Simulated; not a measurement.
# NbRu: what symmetry allows forces and stress to be

```
CELL_PARAMETERS angstrom
3.00633 0.00000 0.00000
0.00000 3.00633 0.00000
0.00000 0.00000 3.48853
ATOMIC_POSITIONS crystal
Nb 0.00000 0.00000 0.95562
Ru 0.50000 0.50000 0.54438
```

These are results of an electronic-structure code, DFT PBE, scalar-relativistic, plane waves, PAW, not measurements.

Cutoff 420 eV; k points 12×12×10 on the computed 2-atom cell (Γ-centred); Gaussian smearing, width 0.10 eV; no spin polarisation.

This distorted cell has space group P4mm, with 8 operations.

Question: Without a calculation: in which directions can each atom feel a force?

Answer: A force must be left unchanged by every operation that keeps its atom in place, so it lies in the space that those operations leave fixed. Atoms that the group maps onto each other feel forces of one size.
| atom | site symmetry | operations at the site | equivalent to atom | allowed force (Cartesian) |
| --- | --- | --- | --- | --- |
| Nb1 | 4mm | 8 | 1 | along (0.00, 0.00, 1.00) |
| Ru2 | 4mm | 8 | 2 | along (0.00, 0.00, 1.00) |

That leaves 2 independent force components of 6, tied by 1 condition that the forces sum to zero, so 1 remains. A relaxation in this cell that keeps the symmetry moves the atoms in these directions alone.

Question: And the stress tensor?

Answer: It must be invariant under the point group, which leaves 2 independent components: yz, xz, xy vanish; xx = yy.

Question: Do the computed values obey this?

Answer: Yes. Forces (eV/Å):
```
Nb1  0.000  0.000  1.871
Ru2  0.000  0.000 -1.871
```

Stress (GPa, compression positive, xx yy zz yz xz xy): 12.54 12.54 7.29 0.00 0.00 0.00. The program imposes the same operations on density, forces and stress, so this confirms the analysis and is no independent test of the calculation.

Cost: the PBE single point behind this (2 atoms in its input) took 9.3 s (wall time) on one thread (processor not recorded). Launch command: `dft run input.yaml --threads 1 --pin off --max-ram 1331MiB --backend cpu --events-out ev --progress --plain --runs-dir out`. The program was a development build.
